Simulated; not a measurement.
# CrO3: converged, but where?

CrO3 is taken in the coordinates of a database entry, unrelaxed (space group Ama2), 8 atoms in the cell. Forces or pressure are large there, so the entry is far from the computed equilibrium and may be faulty or of a sample under other conditions, or the chosen U doesn't suit it. Source: COD entry 1539922, which need not be the ambient phase.

Theory: DFT, PBE+U, PAW, plane waves, scalar-relativistic.

```yaml
crystal:
  lattice:
    - [5.743, 0.0, 0.0]
    - [0.0, 4.2785, 2.3945]
    - [0.0, -4.2785, 2.3945]
  atoms:
    - { symbol: O, position: [0.0, 0.556, 0.556] }
    - { symbol: O, position: [0.5, 0.556, 0.556] }
    - { symbol: Cr, position: [0.75, 0.597, 0.791], spin: 3.0 }
    - { symbol: Cr, position: [0.25, 0.791, 0.597], spin: -3.0 }
    - { symbol: O, position: [0.75, 0.778, 0.222] }
    - { symbol: O, position: [0.25, 0.222, 0.778] }
    - { symbol: O, position: [0.75, 0.222, 0.778] }
    - { symbol: O, position: [0.25, 0.778, 0.222] }
magnetization:
  spin_polarized: true
hamiltonian:
  xc: pbe
  pseudopotentials: { kind: paw }
  hubbard: { sites: [{ species: Cr, l: d, u_eff: 3.7 }] }
basis:
  ecutwfc: 420
kpoints:
  mp_grid: { grid: [3, 5, 5] }
scf:
  occupations: { method: fermi_dirac, width: 0.05 }
  lower_state_search: "off"
output:
  forces: true
  stress: true
```

Time: 30 s on 2 threads of Arm Neoverse V2, on a shared host, peak memory 0.53 GiB.

The end of the output:

```
SCF converged after 25 iterations
Magnetization: -0.0000 μB (32.0000 up, 32.0000 down)
Absolute magnetization: 6.8066 μB (∫|ρ↑−ρ↓|, with the PAW one-centre terms)
Spin contamination: 2.2525 ħ² per cell (⟨S²⟩ above its minimum at these occupations)
Per-site moments (μB) at R_I (Å): [(-2.8177e-6, 0.7364), (-2.8177e-6, 0.7364), (1.3333, 0.7364), (-1.3333, 0.7364), (-0.6509, 0.7483), (0.6509, 0.7483), (-0.6953, 0.7450), (0.6953, 0.7450)]
Free energy (F): -10144.437492 eV
Harris-Foulkes:  -10144.437492 eV  (|F-HF|=4.56e-8)
Internal energy: -10144.396418 eV  (E = F + TS)
E sigma→0 (E₀):  -10144.416955 eV
Entropy (-TS):   -0.041074 eV (-5.134 meV/atom)
Fermi energy:    3.235391 eV
--- Forces (eV/Å), atoms counted from 1 ---
  atom   1  O     -0.00000938    -0.00000582     1.21041679
  atom   2  O      0.00000938    -0.00000582     1.21041679
  atom   3  Cr     0.00000000    -4.94939375     0.24390770
  atom   4  Cr     0.00000000     4.94921770     0.24391080
  atom   5  O     -0.00000000     2.85502921    -2.10639822
  atom   6  O     -0.00000000    -2.85492150    -2.10632606
  atom   7  O      0.00000000     2.44076132     0.65206036
  atom   8  O      0.00000000    -2.44068067     0.65200461
--- Stress (GPa, compression-positive) ---
        0.336421      -0.000000      -0.000000
       -0.000000     -18.851124       0.000041
       -0.000000       0.000042     -11.987614
  P = ⅓ Tr σ = -10.1674 GPa (-101.674 kbar)
```

The mesh is too coarse to rank close states of a metal with certainty: differences of some tens of meV/atom may change, at times in sign.

A static U favours moments and orbital order; the result depends on U and need not be the measured state.

Site moments are taken inside atomic spheres and don't add up to the total.

Eigenvalues of the Hubbard occupation matrices: Cr3 up 0.43 0.46 0.49 0.78 0.83, down 0.16 0.18 0.30 0.30 0.33; Cr4 up 0.16 0.18 0.30 0.30 0.33, down 0.43 0.46 0.49 0.78 0.83.

The run converged. Is this the lowest state of the cell, and if not, what lies lower and how is it reached?

No, on this mesh. A state 40.1 meV/atom (0.321 eV per cell) lower exists in this cell: parallel moments on the metal, largely cancelled by opposed main-group moments, site moments O1 -0.22, O2 -0.22, Cr3 1.53, Cr4 1.53, O5 -0.74, O6 -0.74, O7 -0.75, O8 -0.75 μB, total 0.00 μB per cell, no gap on the k-mesh. It was reached from: parallel moments, default search for lower states [Cr3 3.00, Cr4 3.00 μB]; usual moments times 1.4, signs ++, plain SCF [Cr3 4.20, Cr4 4.20 μB]. Its occupation eigenvalues are Cr3 up 0.47 0.49 0.54 0.75 0.87, down 0.15 0.17 0.25 0.27 0.31; Cr4 up 0.47 0.49 0.54 0.75 0.87, down 0.15 0.17 0.25 0.27 0.31. The wrong state matters: the pressure is -9.1 GPa there against -10.2 GPa here, and forces differ by up to 0.48 eV/Å (largest force 4.51 there, 4.96 eV/Å here). The order of the states may change once the cell relaxes. “Lowest” means lowest among the runs made in this cell.
